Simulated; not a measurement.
From input file to script: CaMg5, space group R32.

```yaml
crystal:
  lattice:
    - [2.829684, 1.633719, 5.618778]
    - [-2.829684, 1.633719, 5.618778]
    - [0.0, -3.267438, 5.618778]
  atoms:
    - { symbol: Ca, position: [0.5, 0.5, 0.5], spin: -0.5 }
    - { symbol: Mg, position: [0.328824, 0.0, 0.671176], spin: -0.5 }
    - { symbol: Mg, position: [0.165883, 0.165883, 0.165883], spin: -0.5 }
    - { symbol: Mg, position: [0.671176, 0.328824, 0.0], spin: 4.0 }
    - { symbol: Mg, position: [0.0, 0.671176, 0.328824], spin: -0.5 }
    - { symbol: Mg, position: [0.834117, 0.834117, 0.834117], spin: 0.5 }
kpoints:
  mp_grid:
    grid: [5, 5, 5]
hamiltonian:
  xc: pbesol
scf:
  occupations:
    method: tetrahedron_uncorrected
basis:
  ecutwfc: 420
output:
  forces: true
  stress: true
magnetization:
  spin_polarized: true
```

At the Python prompt:
```pycon
>>> import warnings
>>> import dft as az
>>> import numpy as np
>>> warnings.simplefilter("ignore", az.DeckWarning)
>>> deck = {
...     "crystal": {
...         "lattice": [
...             [2.829684, 1.633719, 5.618778],
...             [-2.829684, 1.633719, 5.618778],
...             [0.0, -3.267438, 5.618778],
...         ],
...         "atoms": [
...             {"symbol": "Ca", "position": [0.5, 0.5, 0.5], "spin": -0.5},
...             {"symbol": "Mg", "position": [0.328824, 0.0, 0.671176], "spin": -0.5},
...             {
...                 "symbol": "Mg",
...                 "position": [0.165883, 0.165883, 0.165883],
...                 "spin": -0.5,
...             },
...             {"symbol": "Mg", "position": [0.671176, 0.328824, 0.0], "spin": 4.0},
...             {"symbol": "Mg", "position": [0.0, 0.671176, 0.328824], "spin": -0.5},
...             {
...                 "symbol": "Mg",
...                 "position": [0.834117, 0.834117, 0.834117],
...                 "spin": 0.5,
...             },
...         ],
...     },
...     "kpoints": {"mp_grid": {"grid": [5, 5, 5]}},
...     "hamiltonian": {"xc": "pbesol"},
...     "scf": {"occupations": {"method": "tetrahedron_uncorrected"}},
...     "basis": {"ecutwfc": 420},
...     "output": {"forces": True, "stress": True},
...     "magnetization": {"spin_polarized": True},
... }
>>> planned = az.Session.from_dict(deck).plan(threads=1, pin="off")
>>> outcome = planned.execute()
RunWarning: the starting moments were not kept: the SCF closed with an absolute magnetisation of 1.2e-5 μB, where they sum to 6.5 μB in size (6 sites). That is at most 0.1 of that sum. Measured as [...]
>>> data = outcome.report
>>> data["n_iterations"], data["closed_by"]
(14, 'deck_thresholds')
>>> data["kweights"]
[0.008, 0.016, 0.016, 0.016, 0.016, 0.016, 0.016, 0.016, 0.016, 0.016, 0.016, 0.016, 0.016, 0.016, 0.016, 0.016, 0.016, 0.016, 0.016, 0.016, 0.016, 0.016, 0.016, 0.016, 0.016, 0.016, 0.016, 0.016, 0.016, 0.016, 0.016, 0.016, 0.016, 0.016, 0.016, 0.016, 0.016, 0.016, 0.016, 0.016, 0.016, 0.016, 0.016, 0.016, 0.016, 0.016, 0.016, 0.016, 0.016, 0.016, 0.016, 0.016, 0.016, 0.016, 0.016, 0.016, 0.016, 0.016, 0.016, 0.016, 0.016, 0.016, 0.016]
>>> [(site.symbol, site.position_frac.round(4).tolist()) for site in outcome.lattice.sites]
[(<Element.CA: 'Ca'>, [0.5, 0.5, 0.5]), (<Element.MG: 'Mg'>, [0.3288, 0.0, 0.6712]), (<Element.MG: 'Mg'>, [0.1659, 0.1659, 0.1659]), (<Element.MG: 'Mg'>, [0.6712, 0.3288, 0.0]), (<Element.MG: 'Mg'>, [0.0, 0.6712, 0.3288]), (<Element.MG: 'Mg'>, [0.8341, 0.8341, 0.8341])]
>>> print(f"free energy      {data['free_energy_ev']:.5f} eV")
free energy      -11353.81450 eV
>>> print(f"per atom         {data['free_energy_ev'] / len(outcome.lattice.sites):.5f} eV")
per atom         -1892.30242 eV
>>> print(f"SCF iterations   {data['n_iterations']}  (converged: {data['converged']})")
SCF iterations   14  (converged: True)
>>> # forces, one row an atom
>>> forces = np.array(data["forces_ev_ang"])
>>> norms = np.linalg.norm(forces, axis=1)
>>> print("largest force {:.4f} eV/A on atom {}".format(norms.max(), norms.argmax()))
largest force 0.0264 eV/A on atom 3
>>> print(np.array2string(forces, precision=4, suppress_small=True))
[[-0.      0.     -0.    ]
 [-0.0132 -0.0229 -0.    ]
 [ 0.      0.     -0.0198]
 [ 0.0264  0.     -0.    ]
 [-0.0132  0.0229  0.    ]
 [ 0.     -0.      0.0198]]
>>> # the stress is positive in compression
>>> print("pressure by term (GPa)")
pressure by term (GPa)
>>> for term, tensor in data["stress_terms_gpa"].items():
...     if np.any(tensor):
...         print(f"  {term:28s} {np.trace(np.array(tensor)) / 3:12.3f}")
...
  kinetic                           445.763
  hartree                          1103.060
  ewald                           -1442.954
  local_pseudopotential            -580.760
  nonlocal_pseudopotential          -28.275
  augmentation                      589.367
  nlcc                               -7.559
  xc                                -79.423
  augmentation_tail                  -0.000
  scf_correction                      0.000
  pulay_correction                    0.002
>>> print(f"  {'total':28s} {np.trace(np.array(data['stress_gpa'])) / 3:12.3f}")
  total                              -0.780
```

The settings weren't tested for convergence. The SCF didn't keep the moments it started from (some shrank, vanished or turned); what is printed is the state reached. The mesh is modest for a metal, so energies can be off by several to tens of meV an atom and pressures by half a GPa or more; differences at equal mesh fare better. Pressure is positive in compression. The structure comes from a database of computed cells and needn't be a stable or known phase. Warnings are shown shortened and without file and line. The script silences the warnings on its input, which a real study should read. The whole script took 78 s on 1 thread of Intel(R) Xeon(R) 6975P-C (Granite Rapids) (shared host), peak memory 0.86 GiB.

(Lines on the test bed's own set-up are left out of the output.)
